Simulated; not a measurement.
SnO2: gradients before and after relaxing the atoms

Start: a Materials Project structure (computed, not necessarily an observed phase).

```cif
data_SnO2
_symmetry_space_group_name_H-M 'Pnnm'
_symmetry_Int_Tables_number 58
_cell_length_a 4.7880
_cell_length_b 4.8666
_cell_length_c 3.2409
_cell_angle_alpha 90.000
_cell_angle_beta 90.000
_cell_angle_gamma 90.000
loop_
_atom_site_label
_atom_site_type_symbol
_atom_site_symmetry_multiplicity
_atom_site_Wyckoff_symbol
_atom_site_fract_x
_atom_site_fract_y
_atom_site_fract_z
Sn Sn 2 a 0.5000 0.5000 0.5000
O O 4 g 0.2919 0.3210 0.0000
```

One atom of each set is listed.

Level of theory: DFT, PBE, plane waves and PAW, scalar-relativistic, 420 eV cutoff, Γ-centred 7×7×10 k-points, Fermi–Dirac smearing 0.01 eV.

The largest force at the start is 0.072 eV/Å. Relaxing the ions at fixed cell moves them by 0.083 Å at most (atom 4, O) and 0.068 Å rms.

```json
{"site": "Sn", "moved (Å)": "0.000", "first shell before": "6 O at 2.09–2.10 Å", "first shell after": "6 O at 2.09 Å", "V_zz before (10²¹ V/m²)": "-5.13", "η before": "0.85"}
{"site": "O", "moved (Å)": "0.083", "first shell before": "3 Sn at 2.09–2.10 Å", "first shell after": "3 Sn at 2.09 Å", "V_zz before (10²¹ V/m²)": "-11.23", "η before": "0.13"}
```

Question: How do the gradients change?

Answer: 

| site | V_zz after | η after | change of V_zz |
| --- | --- | --- | --- |
| Sn | -5.11 | 0.89 | +0.02 |
| O | -11.26 | 0.13 | -0.03 |

The largest change of V_zz is on O, from -11.23 to -11.26. The whole tensor moves most on Sn, by 0.56 along its most changed direction.

Without spin–orbit coupling (the program notes it for Sn) the gradients can shift by some per cent, and by up to a factor of two, as the program warns.

Cost: of two timed runs behind this (inputs of 6 atoms), the shorter took 33 s of wall time and the longer 1.7 min, on one thread of Arm Neoverse N1. Launch command: `dft run input.yaml --threads 1 --pin off --max-ram 3072MiB --backend cpu --events-out ev --progress --plain --runs-dir out`. The hosts were shared, and the program was a development build.
